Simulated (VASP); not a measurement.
# CdTe in VASP: one cell, several levels of theory, part 1 of 2

What does VASP give for zincblende CdTe, under +2.0 % equal strain in all directions, the cell held fixed? Runs: PBE, r2SCAN.

Code: VASP 6.6.1. PAW datasets, plane waves. No spin polarisation and no zero-point or thermal motion.

**Experimental background.**

**Q: What is the structure, and how large is the cell?**

A: The phase is cubic zinc blende, space group $F\bar{4}3m$, and the compiled cell edge at room temperature is $a = 6.4805 \pm 0.0004$ Å [1]. A static, zero-kelvin cell should be smaller by several thousandths of an ångström, because thermal expansion and zero-point motion both enlarge the measured one; that is well beyond the quoted uncertainty. In a nanocrystalline quantum-dot film on ZMO/CdS, annealed at low temperature, electron microscopy gives a (111) spacing of about $0.369$ nm [13]. This is a little over 1% below the spacing implied by the bulk cell, and is a doubtful guide to the ideal crystal.

**Q: What are the band gap and the nearby optical energies?**

A: The compiled gap is $1.606$ eV at 2 K [3], and the free-exciton binding energy is $10$ meV [6]. An exciton line therefore lies below the gap by that amount. Spin-orbit splitting raises the valence-band top, so a calculation without it should give a gap larger by about $0.3$ eV, other things being equal. Zero-point motion lowers the measured gap further. The $E_1$ transition is put at $3.44$ eV at 77 K and $3.28$ eV at room temperature [5], a fall of $0.16$ eV on warming.

**Q: What are the zone-centre phonons and the dielectric constants?**

A: Compiled room-temperature Raman values are $140$ cm$^{-1}$ for the TO mode and $169$ cm$^{-1}$ for the LO mode [2]. A second compilation has $140$ and $170$ cm$^{-1}$ [5], and infrared reflectivity also gives $140$ cm$^{-1}$ for TO [10]. The static relative permittivity is $10.2$ [4] and the high-frequency constant $7.2$ [7], both at room temperature. With the TO and LO frequencies above, they satisfy the Lyddane–Sachs–Teller relation to within a few per cent. Like the other figures from reference works, these suit a general comparison better than a fine test.

**Q: How stiff is the crystal, and how do its bands respond to shear?**

A: The compiled elastic constants are $C_{11} = 53.3$, $C_{12} = 36.5$ and $C_{44} = 20.4$ GPa [9]. The first two imply a bulk modulus of about $42$ GPa, as also tabulated [8]. For the valence-band shear deformation potential $b$, one paper quotes two earlier experimental results, $-1.05 \pm 0.01$ eV and $1.24$ eV, the second printed without a minus sign [12]. Their magnitudes differ by roughly $0.2$ eV. The same paper describes its own result as close to the first [12].

**Q: What happens under pressure?**

A: In a Bridgman-grown n-type single crystal compressed at room temperature, resistivity, carrier density and mobility change abruptly at about $4$ GPa [11]. The authors assign this to the transition to the rock-salt phase and find it in agreement with X-ray diffraction [11]. An onset seen on compression can lie above the equilibrium pressure that calculated enthalpies give.

Sources

[1] a printed reference work, on crystal structures and unit cells of minerals
[2] a printed reference work, on zone-centre phonons in semiconductors and insulators
[3] a printed reference work, on properties of compound semiconductors and elemental semiconductors
[4] a printed reference work, on semiconductor lattice properties for microwave transistors
[5] a printed reference work, on Raman scattering in narrow gap semiconductors
[6] a printed reference work, on luminescence-related properties of II-VI compound semiconductors
[7] a printed reference work, on mercury cadmium telluride alloy properties for infrared detectors
[8] a printed reference work, on semiconductor families for infrared photodetectors
[9] a printed reference work, on elastic constants of cubic semiconductor crystals
[10] a printed reference work, on infrared lattice optical properties of polar semiconductors
[11] "Hall-effect and resistivity measurements in CdTe and ZnTe at high pressure: Electronic structure of impurities in the zincblende phase and the semi-metallic or metallic character of the high-pressure phases" (2010, arXiv:1009.4304)
[12] "Angle-resolved optically detected magnetic resonance as a tool for strain determination in nanostructures" (2021, arXiv:2106.06451)
[13] "Study on the Aqueous CdTe Quantum Dots Solar Device Deposited by Blade Coating on Magnesium Zinc Oxide Window Layer" (2022, doi:10.3390/nano12091523)

This is context; the session makes no direct comparison.

## (1) The cell

The cell comes from an earlier relaxation with r2SCAN in another program.

The symmetry is F-43m (No. 216, cubic); a = 6.691 Å in the conventional setting, 37.45 Å³ an atom. Near Cd stand 4 Te at 2.90 Å; near Te stand 4 Cd at 2.90 Å.

Coordinates:

```cif
data_structure
_symmetry_space_group_name_H-M 'F-43m'
_symmetry_Int_Tables_number 216
_cell_length_a 6.6911
_cell_length_b 6.6911
_cell_length_c 6.6911
_cell_angle_alpha 90.000
_cell_angle_beta 90.000
_cell_angle_gamma 90.000
_cell_volume 299.57
loop_
_atom_site_label
_atom_site_type_symbol
_atom_site_symmetry_multiplicity
_atom_site_Wyckoff_symbol
_atom_site_fract_x
_atom_site_fract_y
_atom_site_fract_z
_atom_site_occupancy
Cd1 Cd 4 a 0.00000 0.00000 0.00000 1
Te1 Te 4 d 0.25000 0.25000 0.75000 1
```

## (2) PBE

INCAR

```
ENCUT = 520.000000
SIGMA = 0.020000
EDIFF = 1.00e-07
GGA = PE
PREC = Accurate
IBRION = -1
ISIF = 2
ISMEAR = -1
NBANDS = 16
NELM = 120
NSW = 0
LASPH = .TRUE.
LCHARG = .FALSE.
LWAVE = .FALSE.
LREAL = .FALSE.
```

KPOINTS

```
KPOINTS created by Atomic Simulation Environment
0
Gamma
6 6 6
0 0 0
```

KPOINTS_OPT

```
special points
6
Reciprocal
0.0000000000 0.0000000000 0.0000000000 1
-0.5000000000 -0.5000000000 0.0000000000 1
-0.3750000000 -0.3750000000 0.2500000000 1
-0.3750000000 0.0000000000 0.3750000000 1
0.0000000000 0.0000000000 0.5000000000 1
-0.5000000000 -0.2500000000 0.2500000000 1
```

POSCAR

```
Cd Te
 1.0000000000000000
     0.0000000000000000    3.3455542184999998    3.3455542184999998
     3.3455542184999998    0.0000000000000000    3.3455542184999998
     3.3455542184999998    3.3455542184999998    0.0000000000000000
 Cd  Te
   1   1
Cartesian
  0.0000000000000000  0.0000000000000000  0.0000000000000000
  1.6727771092499999  1.6727771092499999  1.6727771092499999
```

Potentials: the recommended PBE PAW datasets, 18 valence electrons in the neutral cell.

Command:

```console
> mpirun -np 1 vasp_std
```

Printed to the terminal (iteration lines stand in OSZICAR):

```text
POSCAR found type information on POSCAR CdTe
 POSCAR found :  2 types and       2 ions
 LDA part: xc-table for (Slater+PW92), standard interpolation
 POSCAR, INCAR and KPOINTS ok, starting setup
 FFT: planning ... GRIDC
 FFT: planning ... GRID_SOFT
 FFT: planning ... GRID
 WAVECAR not read
 entering main loop
 Start KPOINTS_OPT (optional k-point list driver)
k-point batch [1-6\6]
```

OSZICAR:

```text
N       E                     dE             d eps       ncg     rms          rms(c)
DAV:   1     0.987734204252E+02    0.98773E+02   -0.78961E+03   512   0.946E+02
DAV:   2    -0.145787207106E+01   -0.10023E+03   -0.94812E+02   624   0.234E+02
DAV:   3    -0.500648885795E+01   -0.35486E+01   -0.35445E+01   624   0.458E+01
DAV:   4    -0.504127388772E+01   -0.34785E-01   -0.34783E-01   784   0.393E+00
DAV:   5    -0.504135609317E+01   -0.82205E-04   -0.82205E-04   680   0.183E-01    0.461E+00
DAV:   6    -0.481398505459E+01    0.22737E+00   -0.38291E-01   592   0.682E+00    0.392E+00
DAV:   7    -0.479890242644E+01    0.15083E-01   -0.98313E-02   584   0.198E+00    0.157E+00
DAV:   8    -0.479991940487E+01   -0.10170E-02   -0.94125E-03   576   0.106E+00    0.423E-01
DAV:   9    -0.480029451953E+01   -0.37511E-03   -0.99018E-04   600   0.300E-01    0.885E-02
DAV:  10    -0.480035221752E+01   -0.57698E-04   -0.10483E-04   632   0.983E-02    0.539E-02
DAV:  11    -0.480039683612E+01   -0.44619E-04   -0.79164E-05   584   0.499E-02    0.338E-02
DAV:  12    -0.480039605361E+01    0.78251E-06   -0.29185E-06   648   0.121E-02    0.190E-02
DAV:  13    -0.480039604263E+01    0.10979E-07   -0.81165E-07   648   0.407E-03
   1 F= -.48003960E+01 E0= -.48003960E+01  d E =-.457173E-07
       N       E                     dE             ncg
DAV:   1     0.451183450970E+03   -0.27055E+04      200
DAV:   2    -0.905947772497E+02   -0.54178E+03      248
DAV:   3    -0.108764998405E+03   -0.18170E+02      248
DAV:   4    -0.108926319231E+03   -0.16132E+00      312
DAV:   5    -0.108926668552E+03   -0.34932E-03      256
DAV:   6    -0.108926677259E+03   -0.87072E-05      312
DAV:   7    -0.108926677290E+03   -0.30484E-07      216
```

The lines after F= are the extra pass for the points of KPOINTS_OPT, at fixed density; their E is not a total energy.

From OUTCAR:

```text
k-points           NKPTS =     16   k-points in BZ     NKDIM =     16   number of bands    NBANDS=     16

   NELECT =      18.0000    total number of electrons

   dimension x,y,z NGX =    36 NGY =   36 NGZ =   36
   dimension x,y,z NGXF=    72 NGYF=   72 NGZF=   72

  energy-cutoff  :      520.00
  volume of cell :       74.89
      direct lattice vectors                 reciprocal lattice vectors
     0.000000000  3.345554218  3.345554218    -0.149452069  0.149452069  0.149452069
     3.345554218  0.000000000  3.345554218     0.149452069 -0.149452069  0.149452069
     3.345554218  3.345554218  0.000000000     0.149452069  0.149452069 -0.149452069

 k-points in reciprocal lattice and weights: KPOINTS created by Atomic Simulation Env
   0.00000000  0.00000000  0.00000000       0.005
   0.16666667  0.00000000  0.00000000       0.037
   0.33333333  0.00000000  0.00000000       0.037
   0.50000000  0.00000000  0.00000000       0.019
   0.16666667  0.16666667  0.00000000       0.028
   0.33333333  0.16666667  0.00000000       0.111
   0.50000000  0.16666667  0.00000000       0.111
  -0.33333333  0.16666667  0.00000000       0.111
[... 8 more k-points ...]

 E-fermi :   1.7846

 k-point     1 :       0.0000    0.0000    0.0000
  band No.  band energies     occupation
      1      -9.1408      2.00000
      2      -6.4765      2.00000
      3      -6.4765      2.00000
      4      -6.4765      2.00000
      5      -6.2806      2.00000
      6      -6.2806      2.00000
      7       1.5312      1.99999
      8       1.5312      1.99999
      9       1.5312      1.99999
     10       2.0161      0.00002
     11       6.1813      0.00000
     12       6.1813      0.00000
     13       6.1813      0.00000
     14       8.8551      0.00000
     15      10.7164      0.00000
     16      10.7164      0.00000

 k-point     2 :       0.1667    0.0000    0.0000
  band No.  band energies     occupation
      1      -9.0619      2.00000
      2      -6.4625      2.00000
      3      -6.4625      2.00000
      4      -6.4030      2.00000
      5      -6.2813      2.00000
      6      -6.2813      2.00000
      7      -0.0925      2.00000
      8       1.3448      2.00000
      9       1.3448      2.00000
     10       3.1520      0.00000
     11       6.2101      0.00000
     12       6.4784      0.00000
     13       6.4784      0.00000
     14       9.8403      0.00000
     15       9.9463      0.00000
     16       9.9463      0.00000

 k-point     3 :       0.3333    0.0000    0.0000
  band No.  band energies     occupation
      1      -8.9050      2.00000
      2      -6.4384      2.00000
      3      -6.4384      2.00000
      4      -6.2782      2.00000
      5      -6.2782      2.00000
      6      -6.1780      2.00000
      7      -1.6887      2.00000
      8       1.0268      2.00000
      9       1.0268      2.00000
     10       3.3308      0.00000
     11       6.7558      0.00000
     12       6.7558      0.00000
     13       7.5241      0.00000
     14       9.5898      0.00000
     15      10.2937      0.00000
     16      10.2937      0.00000

 k-point     4 :       0.5000    0.0000    0.0000
  band No.  band energies     occupation
      1      -8.8284      2.00000
      2      -6.4289      2.00000
      3      -6.4289      2.00000
      4      -6.2737      2.00000
      5      -6.2737      2.00000
      6      -5.9994      2.00000
      7      -2.3833      2.00000
      8       0.8870      2.00000
      9       0.8870      2.00000
     10       3.2474      0.00000
     11       6.7407      0.00000
     12       6.7407      0.00000
     13       8.4775      0.00000
     14       9.8726      0.00000
     15      11.5979      0.00000
     16      11.5979      0.00000

 k-point     5 :       0.1667    0.1667    0.0000
  band No.  band energies     occupation
      1      -9.0358      2.00000
      2      -6.4483      2.00000
      3      -6.4483      2.00000
      4      -6.4001      2.00000
      5      -6.2858      2.00000
      6      -6.2748      2.00000
      7      -0.1387      2.00000
      8       1.0360      2.00000
      9       1.0360      2.00000
     10       3.7082      0.00000
     11       5.3605      0.00000
     12       7.0061      0.00000
     13       7.0061      0.00000
     14       8.7450      0.00000
     15      10.4719      0.00000
     16      10.9543      0.00000

 k-point     6 :       0.3333    0.1667    0.0000
  band No.  band energies     occupation
      1      -8.9060      2.00000
      2      -6.4289      2.00000
      3      -6.4213      2.00000
      4      -6.3108      2.00000
      5      -6.2703      2.00000
      6      -6.2016      2.00000
      7      -1.3297      2.00000
      8       0.5878      2.00000
      9       0.6919      2.00000
     10       4.1758      0.00000
     11       5.5919      0.00000
     12       7.2406      0.00000
     13       7.5336      0.00000
     14       9.2223      0.00000
     15      11.1104      0.00000
     16      11.1581      0.00000

 k-point     7 :       0.5000    0.1667    0.0000
  band No.  band energies     occupation
      1      -8.8050      2.00000
      2      -6.4176      2.00000
      3      -6.4097      2.00000
      4      -6.2910      2.00000
      5      -6.2714      2.00000
      6      -5.9769      2.00000
      7      -2.2199      2.00000
      8       0.1291      2.00000
      9       0.6200      2.00000
     10       4.1432      0.00000
     11       6.2589      0.00000
     12       7.4074      0.00000
     13       7.9281      0.00000
     14      10.1487      0.00000
     15      11.3106      0.00000
     16      11.6747      0.00000

 k-point     8 :      -0.3333    0.1667    0.0000
  band No.  band energies     occupation
      1      -8.8299      2.00000
      2      -6.4203      2.00000
      3      -6.4186      2.00000
      4      -6.2825      2.00000
      5      -6.2810      2.00000
      6      -6.0356      2.00000
      7      -2.0065      2.00000
      8       0.0213      2.00000
      9       0.8683      2.00000
     10       4.1641      0.00000
     11       6.5218      0.00000
     12       7.1273      0.00000
     13       7.6437      0.00000
     14       9.9145      0.00000
     15      10.5364      0.00000
     16      11.6420      0.00000

 k-point     9 :      -0.1667    0.1667    0.0000
  band No.  band energies     occupation
      1      -8.9574      2.00000
      2      -6.4468      2.00000
      3      -6.4355      2.00000
      4      -6.3014      2.00000
      5      -6.2872      2.00000
      6      -6.2555      2.00000
      7      -0.9749      2.00000
      8       0.4957      2.00000
      9       1.2423      2.00000
     10       3.9273      0.00000
     11       6.1916      0.00000
     12       6.6917      0.00000
     13       7.0009      0.00000
     14       9.2517      0.00000
     15      10.3421      0.00000
     16      11.0614      0.00000

 k-point    10 :       0.3333    0.3333    0.0000
  band No.  band energies     occupation
      1      -8.8307      2.00000
      2      -6.3881      2.00000
      3      -6.3881      2.00000
      4      -6.3385      2.00000
      5      -6.2631      2.00000
      6      -6.1074      2.00000
      7      -1.6601      2.00000
      8       0.2824      2.00000
      9       0.2824      2.00000
     10       4.2826      0.00000
     11       4.7130      0.00000
     12       8.6297      0.00000
     13       8.7580      0.00000
     14       8.7580      0.00000
     15      11.6117      0.00000
     16      13.0494      0.00000

 k-point    11 :       0.5000    0.3333    0.0000
  band No.  band energies     occupation
      1      -8.7574      2.00000
      2      -6.3843      2.00000
      3      -6.3727      2.00000
      4      -6.3255      2.00000
      5      -6.2637      2.00000
      6      -5.9237      2.00000
      7      -2.1648      2.00000
      8      -0.2794      2.00000
      9       0.1681      2.00000
     10       4.3836      0.00000
     11       5.2160      0.00000
     12       8.2987      0.00000
     13       8.9740      0.00000
     14      10.1703      0.00000
     15      11.9493      0.00000
     16      12.5144      0.00000

 k-point    12 :      -0.3333    0.3333    0.0000
  band No.  band energies     occupation
      1      -8.7577      2.00000
      2      -6.3991      2.00000
      3      -6.3867      2.00000
      4      -6.2992      2.00000
      5      -6.2761      2.00000
      6      -5.8829      2.00000
      7      -2.1781      2.00000
      8      -0.6727      2.00000
      9       0.4289      2.00000
     10       4.5340      0.00000
     11       6.4605      0.00000
     12       8.2095      0.00000
     13       8.2762      0.00000
     14       8.8755      0.00000
     15      10.4037      0.00000
     16      13.3948      0.00000

[... the tables of k-points 13 to 16 left out ...]

  Total       -0.4498542     -0.4498542     -0.4498542      0.0000000      0.0000000     -0.0000000
  in kB       -9.6238355     -9.6238355     -9.6238355      0.0000000      0.0000000     -0.0000000
  external PRESSURE =      -9.6238355 kB  Pullay stress =       0.0000000 kB

 POSITION                                       TOTAL-FORCE (eV/Angst)
 -----------------------------------------------------------------------------------
      0.00000      0.00000      0.00000        -0.000000     -0.000000     -0.000000
      1.67278      1.67278      1.67278         0.000000      0.000000      0.000000
 -----------------------------------------------------------------------------------
    total drift:                               -0.000000     -0.000000     -0.000000

  FREE ENERGIE OF THE ION-ELECTRON SYSTEM (eV)
  ---------------------------------------------------
  free  energy   TOTEN  =        -4.8003960426 eV

  energy  without entropy=       -4.8003959969  energy(sigma->0) =       -4.80039602
```

Run time: 24 s. Hardware: 1 MPI rank of Intel Xeon Platinum 8488C, shared host; peak memory 0.23 GiB.

The levels at the points of KPOINTS_OPT are read from vasprun.xml.

Levels at the named points, in eV from the top of band v (v: the last filled band by count, c: the next):

```
point    v−1      v     c   c+1
    Γ   0.00   0.00  0.48  4.65
    X  -1.56  -1.56  2.66  2.80
    U  -2.15  -1.29  2.91  4.39
    K  -2.15  -1.29  2.91  4.39
    L  -0.64  -0.64  1.72  5.21
    W  -1.97  -1.82  3.91  4.70
```

The PBE gap is 0.48 eV, direct at Γ. The pressure is -0.96 GPa; the forces vanish within 0.01 eV/Å.

(Continued in part 2 of 2.)
